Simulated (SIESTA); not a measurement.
**DyN under changes of volume**

One of the cells (14.751 Å³/atom); the others are scaled copies at fixed shape and fractional positions:

```
Dy N
1.0
     0.00000    2.45250    2.45250
     2.45250    0.00000    2.45250
     2.45250    2.45250    0.00000
Dy N
1 1
Cartesian
  0.0000 0.0000 0.0000
  2.4525 2.4525 2.4525
```

* Program: SIESTA 5.4.2
* Functional: LDA
* Potentials or basis: PseudoDojo 0.4 standard with PseudoDojo 3+ lanthanides (4f in the core) (PBE and LDA files)
* Basis: DZP (energy shift 0.003 Ry; two zetas on semicore shells)
* Grid cutoff: 800 Ry
* Energy shift: 0.003 Ry
* k mesh: 7 × 7 × 7
* Occupations: fermi-dirac, width 0.05 eV
* Spin: collinear spin, ferromagnetic start
* Starting moments: [5.0, 0.0] μB

| volume (Å³/atom) | energy over the lowest point (meV/atom) | pressure (GPa) |
| --- | --- | --- |
| 13.866 | 0.45 | 2.1 |
| 14.161 | 0.00 | -1.7 |
| 14.456 | ? | ? |
| 14.751 | 18.43 | -8.2 |
| 15.046 | 35.92 | -10.8 |
| 15.341 | 58.16 | -13.3 |
| 15.636 | 84.71 | -15.5 |

**Question.** What does the run at 14.456 Å³/atom give?

**Answer.** Energy over the lowest point 6.19 meV/atom; pressure -5.0 GPa.

Worked out: A Birch-Murnaghan fit of order 3 (a polynomial in V^(-2/3)) to the other rows has its minimum at 14.03 Å³/atom with B0 = V·E''(V) = 180 GPa and B' = 4.3. It gives 6.24 meV/atom at 14.456 Å³/atom, against the run's 6.19, and -dE/dV = -5.1 GPa, against -5.0.

Energies are extrapolated to zero smearing.

Caveats: the magnetic or orbital state may not be the lowest; the potentials were made for another functional, which shifts forces and pressure; short orbitals over semicore shells can move pressures by several GPa; the basis of atomic orbitals isn't converged, which shifts pressures, moduli and gaps.

Timing: 7 timed runs behind this (LDA single point; inputs of 2 atoms) needed 81 to 96 s of wall time each (median 85 s), on one thread of Intel Xeon 6975P-C (Granite Rapids). Launch command of the longest: `siesta < DyN.fdf > DyN.out 2>&1`. The hosts were shared with other jobs.
